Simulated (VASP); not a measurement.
Here is a VASP 6.6.1 calculation.

INCAR

```
PREC     = Accurate       # precision mode
ENCUT    = 520            # plane-wave cutoff, eV
EDIFF    = 1E-5           # SCF threshold, eV
ISMEAR   = -5             # smearing method
SIGMA    = 0.05           # smearing width, eV
LREAL    = F              # projectors in reciprocal space
LASPH    = T              # aspherical terms in the spheres
NELM     = 60             # most SCF steps
ALGO     = Normal         # electronic algorithm
ISIF     = 2              # what is computed and relaxed
LWAVE    = F              # write WAVECAR
LCHARG   = F              # write CHGCAR
LMAXMIX  = 4              # l up to which the mixer works
METAGGA  = MS2            # meta-GGA
LMIXTAU  = T            
LORBIT   = 11             # projections on sites
NBANDS   = 18             # bands
NEDOS    = 1001           # points of the DOS
```

The input KPOINTS:

```
regular mesh
0
Gamma
  8 8 5
```

Contents of POSCAR:

```
HfS2
3.6397
    0.999990158530      0.000000000000      0.000000000000
   -0.499995079265      0.866016880814      0.000000000000
    0.000000000000      0.000000000000      1.663753185702
Hf S
1 2
Direct
    0.0000000000      0.0000000000      0.0000000000
    0.3333333333      0.6666666667      0.2360479500
    0.6666666667      0.3333333333      0.7639520500
```

Potentials or basis: VASP PAW PBE potentials, release 64 (Hf_pv, S).

The run is started by

```bash
$ cat potpaw_PBE.64/Hf_pv/POTCAR potpaw_PBE.64/S/POTCAR > POTCAR
$ mpirun -np 1 vasp_std > vasp.out
```

Q: Estimate the pressure.

A: -0.7 GPa.

Q: Estimate the band gap on the k mesh.

A: 1.40 eV, indirect (least direct gap 2.13 eV).

Stress tensor (GPa, compression positive):
```
-1.06  0.00  0.00
 0.00 -1.06  0.00
 0.00  0.00  0.12
```

Caveat: the PAW data sets were made with another functional, which shifts forces and pressure a little; spin-orbit coupling is left out, which moves the levels of the heavy elements; an odd mesh through Γ misses points on the zone boundary, where band edges often lie.

Time and hardware: the VASP run behind this (3 atoms in its input) took 4.5 min of wall time on one MPI rank of Intel Xeon Platinum 8488C (Sapphire Rapids). The host was shared with other jobs.
